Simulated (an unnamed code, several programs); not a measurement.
OsSb2 (Pnnm) from a database of computed structures, relaxed with PBE in the unnamed code (plane waves, PAW): the symmetry is Pnnm (No. 58, orthorhombic); a = 6.015 Å, b = 6.764 Å, c = 3.254 Å in the conventional setting, 22.06 Å³ an atom. Sb is surrounded by 3 Os at 2.66–2.69 Å and 3 Sb at 2.91–3.25 Å; Os is surrounded by 6 Sb at 2.66–2.69 Å. The cell was then scaled with its shape and fractional coordinates held, which makes it stiffer than a relaxed compression. The values are computed, spin-unpolarised, and not measurements.

```tsv
V (Å³/atom)	E (meV/atom)
20.740	37.61
22.064	0.00
22.726	7.79
23.387	29.52
```

Task: Pass a cubic E = c₀ + c₁u + c₂u² + c₃u³, with u = V − 22.229 Å³, through these points.

Result: c₀ = 0.48, c₁ = +5.982, c₂ = 18.360, c₃ = -1.6149 (meV and Å³).

Task: Where is the minimum, and what bulk modulus follows?

Result: dE/du = 0 at u = -0.160, so V₀ = 22.07 Å³. B = V₀ d²E/dV² = 22.07 × (2c₂ + 6c₃u) = 22.07 × 38.266 = 845 meV/Å³, and 1 meV/Å³ is 0.16022 GPa: 135 GPa. A third-order Birch-Murnaghan fit to all five points gives 22.07 Å³ and 134 GPa.

Task: Predict the energy and the pressure at the withheld volume, 21.402 Å³.

Result: With u = -0.827: E ≈ 9.00 meV and P = −dE/dV ≈ +4.44 GPa. The run gives 8.87 meV and, from its stress, +4.41 GPa.

Timing: 5 of the runs behind this (PBE single point; inputs of 6 atoms) took 6.7 to 8.3 s of wall time each (median 7.6 s), on 2 threads of Arm Neoverse V1. Launch command: `dft run input.yaml --threads 2 --pin off --max-ram 3686MiB --backend cpu --events-out ev --progress --plain --runs-dir out`. The hosts were shared with other jobs. The unnamed code was a development build.
